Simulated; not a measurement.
## Defect calculation, host AlP

Theory: DFT PBE, scalar-relativistic, plane waves, PAW. Settings: 420 eV cutoff, 2×2×2 k-mesh, shifted by half a step, Gaussian smearing of 0.01 eV, collinear spin.

Host crystal, relaxed:

```
Al P
1.0
     0.00000    2.75367    2.75367
     2.75367    0.00000    2.75367
     2.75367    2.75367    0.00000
Al P
1 1
Direct
  0.00000 0.00000 0.00000
  0.75000 0.75000 0.75000
```

Supercell of 32 atoms, rows in host cell vectors: 1 -3 1; -3 1 1; 1 1 -3. Atoms relax at the host's cell, keeping the symmetry that the supercell leaves at the site. The cell is small, so energies carry finite-size errors of tenths of an eV. The host's Kohn–Sham gap is 1.63 eV. Atoms are taken from and returned to the elements' standard states. Charged cells are corrected for image charges with the computed static dielectric tensor (mean 10.4) and aligned with the host's potential at far atoms (alignment terms reach 0.15 eV; the program doubts the alignment in some charges, where it is up to 0.15 eV). No band-filling term is added, and the Fermi level counts from the host's valence band top.

The defect is a foreign atom on an Al site at (0.000, 0.000, 0.000) of the host cell.

```json
{"charge": "+1", "E_f at the valence band top (eV)": "1.60", "over the neutral state (eV)": "-0.65", "moment (μB)": "2.00", "largest move (Å)": "0.07", "atoms near the site": "4 P at 2.31 Å"}
{"charge": "0", "E_f at the valence band top (eV)": "2.25", "over the neutral state (eV)": "0.00", "moment (μB)": "3.00", "largest move (Å)": "0.02", "atoms near the site": "4 P at 2.36 Å"}
{"charge": "-1", "E_f at the valence band top (eV)": "3.49", "over the neutral state (eV)": "1.24", "moment (μB)": "4.00", "largest move (Å)": "0.02", "atoms near the site": "4 P at 2.40 Å"}
```

Among the charges computed the stable one is +1 at the valence band top, changing to 0 at 0.65 eV, changing to -1 at 1.24 eV. In charge 0, -1 the cell has partly filled bands: a level of the defect may be part filled, the carrier may sit in the host's bands, or levels may cross between the k points, so transitions that involve it are doubtful.

Which element is it? Judge by the nearest distance in charge 0 and covalent radii.
A. Y
B. C
C. K
D. P
E. Cr

E. The nearest neighbour is P at 2.36 Å, and the summed covalent radii with P are 1.83 Å for C, 2.46 Å for Cr, 3.10 Å for K, 2.14 Å for P, 2.97 Å for Y, so Cr fits best. Bonds can miss such sums by a tenth of an ångström or more.

Timing: 7 of the runs behind this took 1.9 to 70 s of wall time each (median 17 s), on 1 to 4 threads of Arm Neoverse V1 (where recorded). Among them: PBE single point, 3.9 s on 4 threads; PBE relaxation (3 runs), 56 to 70 s each on 4 threads. Launch command of the longest: `dft run input.yaml --threads 4 --pin off --max-ram 6144MiB --backend cpu --events-out ev --progress --plain --runs-dir out`. This isn't a like-for-like benchmark. Some machines were shared, and the program was a development build.
